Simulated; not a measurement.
Relaxed structure of HCN on the (001) surface of SnS$_{2}$, one molecule per 46.7 Å² (the molecule's atoms stand last):

```yaml
crystal:
  lattice:
    - [7.33948, 0.00000, 0.00000]
    - [-3.66974, 6.35618, 0.00000]
    - [0.00000, 0.00000, 20.95629]
  atoms:
    - { symbol: S, position: [0.16667, 0.33333, 0.38175] }
    - { symbol: S, position: [0.16667, 0.83333, 0.38175] }
    - { symbol: S, position: [0.66667, 0.33333, 0.38175] }
    - { symbol: S, position: [0.66667, 0.83333, 0.38175] }
    - { symbol: Sn, position: [0.99985, 0.00000, 0.45278] }
    - { symbol: Sn, position: [0.99948, 0.49966, 0.45230] }
    - { symbol: Sn, position: [0.50041, 0.00065, 0.45239] }
    - { symbol: Sn, position: [0.50031, 0.49974, 0.45234] }
    - { symbol: S, position: [0.33349, 0.16679, 0.52327] }
    - { symbol: S, position: [0.33370, 0.66678, 0.52314] }
    - { symbol: S, position: [0.83343, 0.16753, 0.52307] }
    - { symbol: S, position: [0.83339, 0.66593, 0.52307] }
    - { symbol: C, position: [0.66732, 0.82334, 0.67114] }
    - { symbol: N, position: [0.84702, 0.93654, 0.67460] }
    - { symbol: H, position: [0.50027, 0.71837, 0.66725] }
```

Level of theory: DFT PBE+D3(BJ), scalar-relativistic, plane waves, PAW. Cutoff 420 eV; k points 3×3×1 on the computed 15-atom cell (Γ-centred); Gaussian smearing, width 0.05 eV; no spin polarisation. The cell repeats along c with a dipole correction in the vacuum.

The slab and the molecular layer are also computed alone at these places.

Question: How does the adsorption energy per molecule split into interaction and deformation?

Answer: E_ads = -0.178 eV: interaction of the rigid parts -0.142 eV, deformation of the slab +0.003 eV, deformation of the molecule with its lateral interactions -0.039 eV.

Question: How much charge moves across the plane at z = 12.47 Å, midway between slab and molecule?

Answer: No net charge (under 0.01 e); half the integral of |Δρ| is 0.05 e.

Question: How does the density difference (whole less rigid parts, positive where electrons gather), summed over the plane, run along c?

Answer:
| z (Å) | Δρ (e/Å) |
| --- | --- |
| 6.11 | 0.000 |
| 6.26 | 0.000 |
| 6.40 | 0.000 |
| 6.55 | 0.000 |
| 6.69 | 0.000 |
| 6.84 | 0.000 |
| 6.99 | 0.000 |
| 7.13 | 0.000 |
| 7.28 | 0.000 |
| 7.42 | 0.000 |
| 7.57 | 0.000 |
| 7.71 | 0.000 |
| 8.00 | 0.000 |
| 8.15 | 0.000 |
| 8.30 | 0.000 |
| 8.44 | 0.000 |
| 8.59 | 0.000 |
| 8.73 | 0.000 |
| 8.88 | 0.000 |
| 9.02 | 0.000 |
| 9.17 | 0.001 |
| 9.31 | 0.001 |
| 9.46 | 0.001 |
| 9.60 | 0.001 |
| 9.75 | 0.001 |
| 9.90 | 0.000 |
| 10.04 | 0.000 |
| 10.19 | -0.001 |
| 10.33 | -0.001 |
| 10.48 | -0.001 |
| 10.62 | -0.001 |
| 10.77 | 0.000 |
| 10.91 | 0.001 |
| 11.06 | 0.002 |
| 11.21 | 0.003 |
| 11.50 | 0.002 |
| 11.64 | 0.001 |
| 11.79 | 0.001 |
| 11.93 | 0.000 |
| 12.08 | 0.000 |
| 12.22 | 0.000 |
| 12.37 | 0.000 |
| 12.52 | 0.000 |
| 12.66 | 0.000 |
| 12.81 | 0.000 |
| 12.95 | 0.000 |
| 13.10 | -0.001 |
| 13.24 | -0.001 |
| 13.39 | -0.001 |
| 13.53 | -0.001 |
| 13.68 | -0.001 |
| 13.83 | 0.000 |
| 13.97 | 0.000 |
| 14.12 | 0.000 |
| 14.26 | -0.001 |
| 14.41 | -0.002 |
| 14.55 | -0.002 |
| 14.70 | -0.001 |
| 14.99 | -0.001 |
| 15.14 | -0.001 |
| 15.28 | 0.000 |
| 15.43 | 0.000 |
| 15.57 | 0.000 |
| 15.72 | 0.000 |
| 15.86 | 0.000 |
| 16.01 | 0.000 |
| 16.15 | 0.000 |
| 16.30 | 0.000 |
| 16.44 | 0.000 |
| 16.59 | 0.000 |

Wall times, where recorded: PBE+D3(BJ) cell relaxation (3 atoms), 7 s on 2 threads; PBE+D3(BJ) single point (3 runs, 3 to 15 atoms), 4.4 to 26 s each on 2 threads; PBE+D3(BJ) relaxation (5 runs, 3 to 15 atoms), 8.6 s to 11 min each on 2 to 4 threads. They ran on Arm Neoverse V1 or Arm Neoverse V2. Launch command of the longest: `dft run input.yaml --threads 2 --pin off --max-ram 5120MiB --backend cpu --events-out ev --progress --plain --runs-dir out`. This isn't a like-for-like benchmark. The hosts were shared, so the times are rough. The program was a development build.
